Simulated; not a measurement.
BAsPbO5: do the settings matter for the field gradients?

Cell: a Materials Project structure (computed, not necessarily an observed phase).

```cif
data_BAsPbO5
_symmetry_space_group_name_H-M 'P3_1'
_symmetry_Int_Tables_number 144
_cell_length_a 7.2658
_cell_length_b 7.2658
_cell_length_c 7.0125
_cell_angle_alpha 90.000
_cell_angle_beta 90.000
_cell_angle_gamma 120.000
loop_
_atom_site_label
_atom_site_type_symbol
_atom_site_symmetry_multiplicity
_atom_site_Wyckoff_symbol
_atom_site_fract_x
_atom_site_fract_y
_atom_site_fract_z
B B 3 a 0.1056 0.0934 0.5664
As As 3 a 0.0018 0.4051 0.7112
Pb Pb 3 a 0.3960 0.9984 0.8776
O10 O 3 a 0.9936 0.0430 0.0915
O13 O 3 a 0.1566 0.5911 0.8736
O16 O 3 a 0.8177 0.6645 0.1913
O19 O 3 a 0.5393 0.3983 0.8895
O22 O 3 a 0.6821 0.8164 0.8893
```

One atom of each set is listed.

Reference run. All values are calculated (DFT, PBE, plane waves and PAW, scalar-relativistic, 420 eV cutoff, Γ-centred 4×4×3 k-points, Fermi–Dirac smearing 0.02 eV), not measured.

(1) The input is changed as follows: `crystal.lattice`: [[7.2657880117, 0.0, 0.0], [-3.6328940058, 6.2923569966, 0.0], [0.0, 0.0, 7.012468]] → [[5.81263041, 0.0, 0.0], [-2.9063152, 5.0338856, 0.0], [0.0, 0.0, 5.6099744]]; `scf.max_iter`: not typed → 75. What happens to V_zz (10²¹ V/m²) and η?

Answers

(1) 

| site | V_zz reference | η reference | V_zz changed | η changed |
| --- | --- | --- | --- | --- |
| B | -0.73 | 0.82 | -0.84 | 1.00 |
| As | 11.02 | 0.85 | -20.7 | 0.82 |
| Pb | -12.07 | 0.38 | -34.2 | 0.23 |
| O10 | 10.26 | 0.73 | -5.02 | 0.85 |
| O13 | 14.25 | 0.13 | -4.14 | 0.88 |
| O16 | 12.09 | 0.61 | 5.53 | 0.76 |
| O19 | 14.55 | 0.17 | 3.97 | 0.92 |
| O22 | 12.32 | 0.58 | 5.82 | 0.80 |

The largest change of V_zz along a kept axis is on Pb, from -12.07 to -34.2. In per cent, |V_zz| changes by +15 on B, +183 on Pb, -73 to -53 on O (all sites that start above 0.5, bar those whose gradient vanishes or changes sign or whose main axis turns by over 40°). Where |V_zz| stays above 0.1 and the axes keep their order, η moves most on O22, from 0.58 to 0.80. On O19 V_xx and V_yy change places (or their axes turn by over 50°), so the two values of η hide a larger change. On O13, As, O10 the largest principal value lies along another axis in the second run, so the two V_zz can't be compared directly. At these positions the changed run has forces up to 28.4 eV/Å, so its atoms aren't at their own equilibrium. Its pressure is 380 GPa, against -1 GPa in the reference run. SCF iterations: 8 and 9. The changed input holds a lattice far too small, so its numbers aren't properties of the crystal.

On the reference run: The largest force is 0.4 eV/Å, so the atoms aren't at the calculated equilibrium and relaxing them would move these values. Spin–orbit coupling is left out, which by the program's warning shifts gradients at and beside heavy atoms such as Pb by some per cent, and by up to a factor of two.

Of two timed runs behind this (inputs of 24 atoms), the shorter needed 65 s of wall time and the longer 92 s, on one thread of Arm Neoverse V1. Launch command: `dft run input.yaml --threads 1 --pin off --max-ram 2560MiB --backend cpu --events-out ev --progress --plain --runs-dir out`. The hosts were shared, so the times are rough. The program was a development build.
